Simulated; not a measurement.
input.yaml

```yaml
crystal:
  lattice:
    - [8.1097874956, 0.0, 0.0]
    - [0.0, 8.1227572122, 0.0]
    - [0.0, 0.0, 24.550488056]
  atoms:
    - { symbol: Sn, position: [0.75, 0.125, 0.3258591023] }
    - { symbol: Sn, position: [0.75, 0.625, 0.3258591023] }
    - { symbol: Sn, position: [0.25, 0.125, 0.3258591023] }
    - { symbol: Sn, position: [0.25, 0.625, 0.3258591023] }
    - { symbol: S, position: [0.5, 0.375, 0.3372568136] }
    - { symbol: S, position: [0.5, 0.875, 0.3372568136] }
    - { symbol: S, position: [0.0, 0.375, 0.3372568136] }
    - { symbol: S, position: [0.0, 0.875, 0.3372568136] }
    - { symbol: S, position: [0.75, 0.125, 0.4316833815] }
    - { symbol: S, position: [0.75, 0.625, 0.4316833815] }
    - { symbol: S, position: [0.25, 0.125, 0.4316833815] }
    - { symbol: S, position: [0.25, 0.625, 0.4316833815] }
    - { symbol: Sn, position: [0.5, 0.375, 0.4430810928] }
    - { symbol: Sn, position: [0.5, 0.875, 0.4430810928] }
    - { symbol: Sn, position: [0.0, 0.375, 0.4430810928] }
    - { symbol: Sn, position: [0.0, 0.875, 0.4430810928] }
    - { symbol: Sn, position: [0.0, 0.125, 0.5569189072] }
    - { symbol: Sn, position: [0.0, 0.625, 0.5569189072] }
    - { symbol: Sn, position: [0.5, 0.125, 0.5569189072] }
    - { symbol: Sn, position: [0.5, 0.625, 0.5569189072] }
    - { symbol: S, position: [0.75, 0.375, 0.5683166185] }
    - { symbol: S, position: [0.75, 0.875, 0.5683166185] }
    - { symbol: S, position: [0.25, 0.375, 0.5683166185] }
    - { symbol: S, position: [0.25, 0.875, 0.5683166185] }
    - { symbol: S, position: [0.0, 0.125, 0.6627431864] }
    - { symbol: S, position: [0.0, 0.625, 0.6627431864] }
    - { symbol: S, position: [0.5, 0.125, 0.6627431864] }
    - { symbol: S, position: [0.5, 0.625, 0.6627431864] }
    - { symbol: Sn, position: [0.75, 0.375, 0.6741408977] }
    - { symbol: Sn, position: [0.75, 0.875, 0.6741408977] }
    - { symbol: Sn, position: [0.25, 0.375, 0.6741408977] }
    - { symbol: Sn, position: [0.25, 0.875, 0.6741408977] }
basis:
  ecutwfc: 420
kpoints:
  mp_grid: { grid: [2, 2, 1] }
hamiltonian:
  xc: pbe
  dispersion: d3bj
scf:
  occupations: { method: gaussian, width: 0.05 }
output:
  forces: true
  eigenvalues: true
  write_density: true
  write_potential: true
  elf: true
  volumetric_format: npy
relax:
  adjacent_minimum: "off"
  f_tol: 0.03
  max_steps: 70
  constraints: [{ sites: [0, 1, 2, 3, 4, 5, 6, 7, 8, 9, 10, 11, 12, 13, 14, 15] }]
efield:
  axis: 3
  dipole_correction: true
  ramp_width: 0.04
```

Run as
```bash
dft run input.yaml --threads 4 --pin off --max-ram 10240MiB --backend cpu --events-out ev --progress --plain --runs-dir out
```

Method: DFT PBE+D3(BJ), scalar-relativistic, plane waves, PAW.

Part of what the program printed, abridged (iterations and final results):

```
SCF iter   1: F=—  HF=-110843.155240 eV  |F-HF|=—  |Δ(HF+E_count)|=         —  Δρ=1.03e-3  dr2=2.91e-2  ethr=1.77e-3  p=0.000 e·Å  D=4.52e-14 V/Å  ΔV_dip= 0.00 eV  dr2_dipole=1.59e-8  V_vac-E_F(+/−)=3.93/3.93 eV  ⟨swp⟩=8.2  Hψ=3177  notcnv=0  defer=3
efield: sawtooth ramp at fractional position 0.9800 (placed from the atoms, in the widest stretch of the axis that holds none; the zero of the levels goes with the place), width 0.0400; the density the first Hamiltonian is built on has a dipole p = 0.000 e·Å; the dipole correction subtracts the counter field D = 4.52e-14 V/Å, which shifts the + side's vacuum level by  0.00 eV against the − side's; the planar-averaged density in the ramp window peaks in size at 1.6e-6 e/Å³
SCF iter   2: F=—  HF=-110843.154614 eV  |F-HF|=—  |Δ(HF+E_count)|=   6.26e-4  Δρ=5.13e-4  dr2=1.58e-2  ethr=9.10e-6  p= 0.000 e·Å  D=-1.51e-5 V/Å  ΔV_dip=0.00 eV  dr2_dipole=1.94e-7  V_vac-E_F(+/−)=3.90/3.90 eV  ⟨swp⟩=3.0  Hψ=1812  notcnv=0  defer=26
SCF iter   3: F=—  HF=-110843.155781 eV  |F-HF|=—  |Δ(HF+E_count)|=   1.17e-3  Δρ=4.13e-4  dr2=1.84e-2  ethr=4.95e-6  p=0.000 e·Å  D=3.85e-5 V/Å  ΔV_dip= 0.00 eV  dr2_dipole=1.11e-6  V_vac-E_F(+/−)=3.80/3.80 eV  ⟨swp⟩=2.5  Hψ=983  notcnv=0  defer=26
SCF iter   4: F=—  HF=-110843.154919 eV  |F-HF|=—  |Δ(HF+E_count)|=   8.62e-4  Δρ=1.58e-4  dr2=1.51e-3  ethr=4.95e-6  p= 0.000 e·Å  D=-4.81e-5 V/Å  ΔV_dip=0.00 eV  dr2_dipole=1.56e-6  V_vac-E_F(+/−)=3.81/3.80 eV  ⟨swp⟩=2.0  Hψ=873  notcnv=0  defer=33
SCF iter   5: F=—  HF=-110843.154807 eV  |F-HF|=—  |Δ(HF+E_count)|=   1.12e-4  Δρ=7.42e-5  dr2=8.55e-5  ethr=4.71e-7  p=0.000 e·Å  D=4.80e-5 V/Å  ΔV_dip= 0.00 eV  dr2_dipole=1.68e-6  V_vac-E_F(+/−)=3.79/3.79 eV  ⟨swp⟩=2.0  Hψ=892  notcnv=0  defer=39
SCF iter   6: F=—  HF=-110843.154852 eV  |F-HF|=—  |Δ(HF+E_count)|=   4.48e-5  Δρ=3.39e-5  dr2=1.78e-4  ethr=7.03e-9  p=-0.004 e·Å  D=-4.03e-4 V/Å  ΔV_dip=0.01 eV  dr2_dipole=1.16e-4  V_vac-E_F(+/−)=3.80/3.79 eV  ⟨swp⟩=22.5  Hψ=8937  notcnv=0
SCF iter   7: F=—  HF=-110843.154840 eV  |F-HF|=—  |Δ(HF+E_count)|=   1.19e-5  Δρ=2.51e-5  dr2=7.63e-5  ethr=2.67e-8  p=0.002 e·Å  D=2.61e-4 V/Å  ΔV_dip=-0.01 eV  dr2_dipole=4.83e-5  V_vac-E_F(+/−)=3.79/3.79 eV  ⟨swp⟩=2.2  Hψ=855  notcnv=0
SCF iter   8: F=-110843.154817 eV  HF=-110843.154830 eV  |F-HF|=1.32e-5  |Δ(HF+E_count)|=   1.01e-5  Δρ=1.23e-5  dr2=9.10e-6  ethr=7.03e-9  p=0.001 e·Å  D=8.01e-5 V/Å  ΔV_dip= 0.00 eV  dr2_dipole=4.65e-6  V_vac-E_F(+/−)=3.79/3.79 eV  ⟨swp⟩=14.5  Hψ=6488  notcnv=0
SCF 1 converged in 8 iterations: F = -110843.154817 eV  dr2 = 9.10e-6
relax step   1: F+E_penalty+E_count = -110843.15481650 eV  Δ(F+E_penalty+E_count) = +0.000e0 eV  max|allowed force component| = 1.124e-1 eV/Å  Δτ_max = 0.0000 Å  (8 SCF iters, dr2 threshold 2.25e-5 eV, accepted)
Initial density: handed on by an earlier stage of this run
Initial wavefunctions: those handed on with the density
SCF iter   1: F=—  HF=-110843.168624 eV  |F-HF|=—  |Δ(HF+E_count)|=         —  Δρ=2.15e-3  dr2=8.19e-2  ethr=2.56e-5  p=0.001 e·Å  D=8.01e-5 V/Å  ΔV_dip= 0.00 eV  dr2_dipole=2.94e-3  V_vac-E_F(+/−)=3.82/3.82 eV  ⟨swp⟩=2.0  Hψ=2652  notcnv=0  defer=96
efield: sawtooth ramp at fractional position 0.9800 (handed on by an earlier solve), width 0.0400; the density the first Hamiltonian is built on has a dipole p = 0.001 e·Å; the dipole correction subtracts the counter field D = 8.01e-5 V/Å, which shifts the + side's vacuum level by  0.00 eV against the − side's; the planar-averaged density in the ramp window peaks in size at 6.9e-8 e/Å³
SCF iter   2: F=—  HF=-110843.161385 eV  |F-HF|=—  |Δ(HF+E_count)|=   7.24e-3  Δρ=1.05e-3  dr2=4.67e-2  ethr=2.56e-5  p=-0.054 e·Å  D=-6.04e-3 V/Å  ΔV_dip=0.15 eV  dr2_dipole=1.30e-2  V_vac-E_F(+/−)=3.94/3.79 eV  ⟨swp⟩=2.2  Hψ=906  notcnv=0  defer=96
SCF iter   3: F=—  HF=-110843.164941 eV  |F-HF|=—  |Δ(HF+E_count)|=   3.56e-3  Δρ=9.59e-4  dr2=7.41e-2  ethr=1.46e-5  p=0.052 e·Å  D=5.79e-3 V/Å  ΔV_dip=-0.14 eV  dr2_dipole=3.40e-2  V_vac-E_F(+/−)=3.72/3.87 eV  ⟨swp⟩=2.8  Hψ=896  notcnv=0  defer=96
SCF iter   4: F=—  HF=-110843.156771 eV  |F-HF|=—  |Δ(HF+E_count)|=   8.17e-3  Δρ=2.91e-4  dr2=6.05e-3  ethr=1.46e-5  p=-0.025 e·Å  D=-2.78e-3 V/Å  ΔV_dip=0.07 eV  dr2_dipole=2.01e-3  V_vac-E_F(+/−)=3.84/3.78 eV  ⟨swp⟩=2.2  Hψ=927  notcnv=0  defer=95
SCF iter   5: F=—  HF=-110843.156168 eV  |F-HF|=—  |Δ(HF+E_count)|=   6.03e-4  Δρ=1.58e-4  dr2=4.31e-4  ethr=1.89e-6  p=-0.007 e·Å  D=-7.65e-4 V/Å  ΔV_dip=0.02 eV  dr2_dipole=3.11e-5  V_vac-E_F(+/−)=3.83/3.81 eV  ⟨swp⟩=2.0  Hψ=890  notcnv=0  defer=95
SCF iter   6: F=—  HF=-110843.156174 eV  |F-HF|=—  |Δ(HF+E_count)|=   6.18e-6  Δρ=4.05e-5  dr2=2.30e-5  ethr=1.35e-7  p=-0.007 e·Å  D=-8.35e-4 V/Å  ΔV_dip=0.02 eV  dr2_dipole=1.56e-7  V_vac-E_F(+/−)=3.83/3.81 eV  ⟨swp⟩=2.0  Hψ=972  notcnv=0  defer=95
SCF iter   7: F=—  HF=-110843.155933 eV  |F-HF|=—  |Δ(HF+E_count)|=   2.41e-4  Δρ=1.31e-5  dr2=1.88e-6  ethr=7.19e-9  p=-0.007 e·Å  D=-7.86e-4 V/Å  ΔV_dip=0.02 eV  dr2_dipole=1.50e-8  V_vac-E_F(+/−)=3.83/3.81 eV  ⟨swp⟩=2.0  Hψ=984  notcnv=0  defer=96
SCF iter   8: F=—  HF=-110843.155935 eV  |F-HF|=—  |Δ(HF+E_count)|=   1.78e-6  Δρ=3.49e-6  dr2=2.80e-7  ethr=5.86e-10  p=-0.007 e·Å  D=-7.70e-4 V/Å  ΔV_dip=0.02 eV  dr2_dipole=1.23e-9  V_vac-E_F(+/−)=3.83/3.81 eV  ⟨swp⟩=2.0  Hψ=992  notcnv=0  defer=96
SCF iter   9: F=-110843.155935 eV  HF=-110843.155935 eV  |F-HF|=1.99e-9  |Δ(HF+E_count)|=   7.53e-8  Δρ=1.05e-6  dr2=2.56e-8  ethr=3.13e-11  p=-0.007 e·Å  D=-7.62e-4 V/Å  ΔV_dip=0.02 eV  dr2_dipole=1.36e-11  V_vac-E_F(+/−)=3.83/3.81 eV  ⟨swp⟩=19.0  Hψ=6580  notcnv=0
SCF 2 converged in 9 iterations: F = -110843.155935 eV  dr2 = 2.56e-8
relax step   2: F+E_penalty+E_count = -110843.15593463 eV  Δ(F+E_penalty+E_count) = -1.118e-3 eV  max|allowed force component| = 5.699e-2 eV/Å  Δτ_max = 0.1042 Å  (9 SCF iters, accepted)
SCF iter   1: F=—  HF=-110843.166837 eV  |F-HF|=—  |Δ(HF+E_count)|=         —  Δρ=1.34e-3  dr2=3.01e-2  ethr=9.97e-5  p=-0.007 e·Å  D=-7.62e-4 V/Å  ΔV_dip=0.02 eV  dr2_dipole=8.06e-4  V_vac-E_F(+/−)=3.81/3.79 eV  ⟨swp⟩=4.5  Hψ=1646  notcnv=0  defer=96
efield: sawtooth ramp at fractional position 0.9800 (handed on by an earlier solve), width 0.0400; the density the first Hamiltonian is built on has a dipole p = -0.007 e·Å; the dipole correction subtracts the counter field D = -7.62e-4 V/Å, which shifts the + side's vacuum level by +0.02 eV against the − side's; the planar-averaged density in the ramp window peaks in size at 6.0e-8 e/Å³
SCF iter   2: F=—  HF=-110843.164101 eV  |F-HF|=—  |Δ(HF+E_count)|=   2.74e-3  Δρ=6.57e-4  dr2=1.57e-2  ethr=9.41e-6  p=0.021 e·Å  D=2.38e-3 V/Å  ΔV_dip=-0.06 eV  dr2_dipole=3.87e-3  V_vac-E_F(+/−)=3.75/3.81 eV  ⟨swp⟩=2.0  Hψ=1088  notcnv=0  defer=96
SCF iter   3: F=—  HF=-110843.165945 eV  |F-HF|=—  |Δ(HF+E_count)|=   1.84e-3  Δρ=5.92e-4  dr2=3.02e-2  ethr=4.91e-6  p=-0.041 e·Å  D=-4.59e-3 V/Å  ΔV_dip=0.11 eV  dr2_dipole=1.32e-2  V_vac-E_F(+/−)=3.88/3.76 eV  ⟨swp⟩=3.0  Hψ=904  notcnv=0  defer=96
SCF iter   4: F=—  HF=-110843.162697 eV  |F-HF|=—  |Δ(HF+E_count)|=   3.25e-3  Δρ=1.79e-4  dr2=2.29e-3  ethr=4.91e-6  p=0.006 e·Å  D=7.18e-4 V/Å  ΔV_dip=-0.02 eV  dr2_dipole=8.36e-4  V_vac-E_F(+/−)=3.80/3.82 eV  ⟨swp⟩=2.2  Hψ=864  notcnv=0  defer=96
SCF iter   5: F=—  HF=-110843.162493 eV  |F-HF|=—  |Δ(HF+E_count)|=   2.03e-4  Δρ=1.00e-4  dr2=1.78e-4  ethr=7.16e-7  p=-0.005 e·Å  D=-5.81e-4 V/Å  ΔV_dip=0.01 eV  dr2_dipole=1.60e-5  V_vac-E_F(+/−)=3.81/3.79 eV  ⟨swp⟩=2.0  Hψ=838  notcnv=0  defer=96
SCF iter   6: F=—  HF=-110843.162450 eV  |F-HF|=—  |Δ(HF+E_count)|=   4.37e-5  Δρ=2.58e-5  dr2=8.70e-6  ethr=5.56e-8  p=-0.004 e·Å  D=-4.99e-4 V/Å  ΔV_dip=0.01 eV  dr2_dipole=6.95e-9  V_vac-E_F(+/−)=3.81/3.80 eV  ⟨swp⟩=2.0  Hψ=1002  notcnv=0  defer=96
SCF iter   7: F=—  HF=-110843.162039 eV  |F-HF|=—  |Δ(HF+E_count)|=   4.11e-4  Δρ=8.72e-6  dr2=8.17e-7  ethr=2.72e-9  p=-0.005 e·Å  D=-5.34e-4 V/Å  ΔV_dip=0.01 eV  dr2_dipole=4.50e-9  V_vac-E_F(+/−)=3.81/3.80 eV  ⟨swp⟩=2.2  Hψ=1124  notcnv=0  defer=96
SCF iter   8: F=—  HF=-110843.162040 eV  |F-HF|=—  |Δ(HF+E_count)|=   7.62e-7  Δρ=2.62e-6  dr2=2.06e-7  ethr=2.55e-10  p=-0.005 e·Å  D=-5.42e-4 V/Å  ΔV_dip=0.01 eV  dr2_dipole=3.60e-11  V_vac-E_F(+/−)=3.81/3.80 eV  ⟨swp⟩=2.0  Hψ=1197  notcnv=0  defer=96
SCF iter   9: F=-110843.162040 eV  HF=-110843.162040 eV  |F-HF|=4.76e-9  |Δ(HF+E_count)|=   1.40e-8  Δρ=8.28e-7  dr2=8.71e-9  ethr=3.13e-11  p=-0.005 e·Å  D=-5.46e-4 V/Å  ΔV_dip=0.01 eV  dr2_dipole=1.30e-10  V_vac-E_F(+/−)=3.81/3.80 eV  ⟨swp⟩=18.2  Hψ=6506  notcnv=0
SCF 3 converged in 9 iterations: F = -110843.162040 eV  dr2 = 8.71e-9
relax step   3: F+E_penalty+E_count = -110843.16203975 eV  Δ(F+E_penalty+E_count) = -6.105e-3 eV  max|allowed force component| = 1.459e-2 eV/Å  Δτ_max = 0.0560 Å  (9 SCF iters, accepted)
SCF converged after 9 iterations
Free energy (F): -110843.162040 eV
Harris-Foulkes:  -110843.162040 eV  (|F-HF|=4.76e-9)
Internal energy: -110843.162040 eV  (E = F + TS)
E sigma→0 (E₀):  -110843.162040 eV
Fermi energy:    2.204566 eV
Dipole field:    D = -0.000541 V/Å  (p = -0.004833 e·Å, saw-weighted, corrected)
Work function:   Φ+ = 3.8106 eV   Φ− = 3.7973 eV
Levels:          The Fermi level and band energies are counted from a zero that moves with the ramp; work functions are not
--- Per-component energies (eV) ---
  E_band       = -3700.798132
  E_kinetic    = 4670.696257
  E_local      = -191035.781573  (includes V_loc(G=0)·N_el)
  E_nonlocal   = -66.089400
  E_hartree    = 95679.402415
  E_xc         = -7685.473095
  E_vxc        = -2943.203491  (∫ρ·V_xc dr)
  E_paw        = -75738.266224  (= ΣΔE_a)
  E_vpaw       = -5685.226337  (= ΣTr[D̂ρ^β])
  E_aug_tail   = 0.000017  (compensation charges beyond the density's cutoff)
  E_efield     = 0.000001  (sawtooth field / dipole correction)
  E_vefield    = 0.002153  (∫n·V_field dr)
  E_ewald      = 63341.561185
  E_disp       = -9.211625  (pairwise vdW)
  E_smearing   =  0.000000  (= −TS)
--- Forces (eV/Å), atoms counted from 1 ---
  atom   1  Sn     0.00000000     0.00000000     0.06268093
  atom   2  Sn     0.00000000     0.00000000     0.06268093
  atom   3  Sn     0.00000000     0.00000000     0.06268093
  atom   4  Sn     0.00000000     0.00000000     0.06268093
  atom   5  S      0.00000000     0.00000000     0.07055128
  atom   6  S      0.00000000     0.00000000     0.07055128
  atom   7  S      0.00000000     0.00000000     0.07055128
  atom   8  S      0.00000000     0.00000000     0.07055128
  atom   9  S      0.00000000     0.00000000    -0.10343625
  atom  10  S      0.00000000     0.00000000    -0.10343625
  atom  11  S      0.00000000     0.00000000    -0.10343625
  atom  12  S      0.00000000     0.00000000    -0.10343625
  atom  13  Sn     0.00000000     0.00000000    -0.03078588
  atom  14  Sn     0.00000000     0.00000000    -0.03078588
  atom  15  Sn     0.00000000     0.00000000    -0.03078588
  atom  16  Sn     0.00000000     0.00000000    -0.03078588
  atom  17  Sn     0.00000000     0.00000000     0.01459381
  atom  18  Sn     0.00000000     0.00000000     0.01459381
  atom  19  Sn     0.00000000     0.00000000     0.01459381
  atom  20  Sn     0.00000000     0.00000000     0.01459381
  atom  21  S      0.00000000     0.00000000    -0.00456468
  atom  22  S      0.00000000     0.00000000    -0.00456468
  atom  23  S      0.00000000     0.00000000    -0.00456468
  atom  24  S      0.00000000     0.00000000    -0.00456468
  atom  25  S      0.00000000     0.00000000    -0.00332379
  atom  26  S      0.00000000     0.00000000    -0.00332379
  atom  27  S      0.00000000     0.00000000    -0.00332379
  atom  28  S      0.00000000     0.00000000    -0.00332379
  atom  29  Sn     0.00000000     0.00000000    -0.00567656
  atom  30  Sn     0.00000000     0.00000000    -0.00567656
  atom  31  Sn     0.00000000     0.00000000    -0.00567656
  atom  32  Sn     0.00000000     0.00000000    -0.00567656
--- Band table (eV) ---
  k-point 0: bands = ["-19.5773", "-19.5706", "-19.5653", "-19.5585", "-19.5527", "-19.5518", "-19.5514", "-19.5511", "-19.5507", "-19.5476", "-19.5449", "-19.5419", "-19.5409", "-19.5404", "-19.5404", "-19.5294", "-19.5292", "-19.5287", "-19.5284", "-19.5253", "-19.5244", "-19.5239", "-19.5210", "-19.5191", "-19.5167", "-19.5162", "-19.5161", "-19.5153", "-19.5153", "-19.5146", "-19.5123", "-19.5091", "-19.5081", "-19.5075", "-19.5072", "-19.5070", "-19.5038", "-19.5017", "-19.5016", "-19.5013", "-19.5003", "-19.4945", "-19.4932", "-19.4930", "-19.4916", "-19.4880", "-19.4874", "-19.4855", "-19.4834", "-19.4805", "-19.4796", "-19.4796", "-19.4789", "-19.4751", "-19.4748", "-19.4726", "-19.4 ...
  k-point 1: bands = ["-19.5657", "-19.5657", "-19.5588", "-19.5588", "-19.5560", "-19.5560", "-19.5475", "-19.5475", "-19.5460", "-19.5460", "-19.5402", "-19.5402", "-19.5380", "-19.5380", "-19.5372", "-19.5372", "-19.5327", "-19.5327", "-19.5296", "-19.5296", "-19.5287", "-19.5287", "-19.5217", "-19.5217", "-19.5214", "-19.5214", "-19.5149", "-19.5149", "-19.5146", "-19.5146", "-19.5076", "-19.5076", "-19.5058", "-19.5058", "-19.5037", "-19.5037", "-19.5025", "-19.5025", "-19.5009", "-19.5009", "-19.5001", "-19.5001", "-19.4938", "-19.4938", "-19.4910", "-19.4910", "-19.4875", "-19.4875", "-19.4814", "-19.4814", "-19.4796", "-19.4796", "-19.4779", "-19.4779", "-19.4735", "-19.4735", "-19.4 ...
  k-point 2: bands = ["-19.5646", "-19.5646", "-19.5581", "-19.5581", "-19.5560", "-19.5560", "-19.5517", "-19.5517", "-19.5466", "-19.5466", "-19.5446", "-19.5446", "-19.5398", "-19.5398", "-19.5352", "-19.5352", "-19.5332", "-19.5332", "-19.5263", "-19.5263", "-19.5223", "-19.5223", "-19.5221", "-19.5221", "-19.5151", "-19.5151", "-19.5141", "-19.5141", "-19.5121", "-19.5121", "-19.5102", "-19.5102", "-19.5082", "-19.5082", "-19.5057", "-19.5057", "-19.5042", "-19.5042", "-19.5033", "-19.5033", "-19.4988", "-19.4988", "-19.4955", "-19.4955", "-19.4904", "-19.4904", "-19.4865", "-19.4865", "-19.4838", "-19.4838", "-19.4800", "-19.4800", "-19.4776", "-19.4776", "-19.4753", "-19.4753", "-19.4 ...
  k-point 3: bands = ["-19.5563", "-19.5563", "-19.5563", "-19.5563", "-19.5483", "-19.5483", "-19.5483", "-19.5483", "-19.5462", "-19.5462", "-19.5462", "-19.5462", "-19.5404", "-19.5404", "-19.5404", "-19.5404", "-19.5319", "-19.5319", "-19.5319", "-19.5319", "-19.5257", "-19.5257", "-19.5257", "-19.5257", "-19.5148", "-19.5148", "-19.5148", "-19.5148", "-19.5123", "-19.5123", "-19.5123", "-19.5123", "-19.5041", "-19.5041", "-19.5041", "-19.5041", "-19.4998", "-19.4998", "-19.4998", "-19.4998", "-19.4980", "-19.4980", "-19.4980", "-19.4980", "-19.4899", "-19.4899", "-19.4899", "-19.4899", "-19.4833", "-19.4833", "-19.4833", "-19.4833", "-19.4776", "-19.4776", "-19.4776", "-19.4776", "-19.4 ...
--- Relaxed structure (3 steps of the walk, 3 accepted, 0 SCFs on fresh bases) ---
  F+E_penalty+E_count = -110843.16203975 eV   max|allowed force component| = 1.459e-2 eV/Å
  atoms:
    - { symbol: Sn, position: [0.75, 0.12499999, 0.3258591023] }
    - { symbol: Sn, position: [0.75, 0.62499999, 0.3258591023] }
    - { symbol: Sn, position: [0.25, 0.12499999, 0.3258591023] }
    - { symbol: Sn, position: [0.25, 0.62499999, 0.3258591023] }
    - { symbol: S, position: [0.5, 0.37499999, 0.3372568136] }
    - { symbol: S, position: [0.5, 0.87499999, 0.3372568136] }
    - { symbol: S, position: [0.0, 0.37499999, 0.3372568136] }
    - { symbol: S, position: [0.0, 0.87499999, 0.3372568136] }
    - { symbol: S, position: [0.75, 0.12499999, 0.4316833815] }
    - { symbol: S, position: [0.75, 0.62499999, 0.4316833815] }
    - { symbol: S, position: [0.25, 0.12499999, 0.4316833815] }
    - { symbol: S, position: [0.25, 0.62499999, 0.4316833815] }
    - { symbol: Sn, position: [0.5, 0.37499999, 0.4430810928] }
    - { symbol: Sn, position: [0.5, 0.87499999, 0.4430810928] }
    - { symbol: Sn, position: [0.0, 0.37499999, 0.4430810928] }
    - { symbol: Sn, position: [0.0, 0.87499999, 0.4430810928] }
    - { symbol: Sn, position: [0.0, 0.12499999, 0.55757761] }
    - { symbol: Sn, position: [0.0, 0.62499999, 0.55757761] }
    - { symbol: Sn, position: [0.5, 0.12499999, 0.55757761] }
    - { symbol: Sn, position: [0.5, 0.62499999, 0.55757761] }
    - { symbol: S, position: [0.75, 0.37499999, 0.57027626] }
    - { symbol: S, position: [0.75, 0.87499999, 0.57027626] }
    - { symbol: S, position: [0.25, 0.37499999, 0.57027626] }
    - { symbol: S, position: [0.25, 0.87499999, 0.57027626] }
    - { symbol: S, position: [0.0, 0.12499999, 0.66295208] }
    - { symbol: S, position: [0.0, 0.62499999, 0.66295208] }
    - { symbol: S, position: [0.5, 0.12499999, 0.66295208] }
    - { symbol: S, position: [0.5, 0.62499999, 0.66295208] }
    - { symbol: Sn, position: [0.75, 0.37499999, 0.67544491] }
    - { symbol: Sn, position: [0.75, 0.87499999, 0.67544491] }
    - { symbol: Sn, position: [0.25, 0.37499999, 0.67544491] }
    - { symbol: Sn, position: [0.25, 0.87499999, 0.67544491] }
```

The relaxation met its thresholds.

The run took 2.1 min on 4 threads of Arm Neoverse V1, with other jobs on the host, peak memory 5.6 GiB.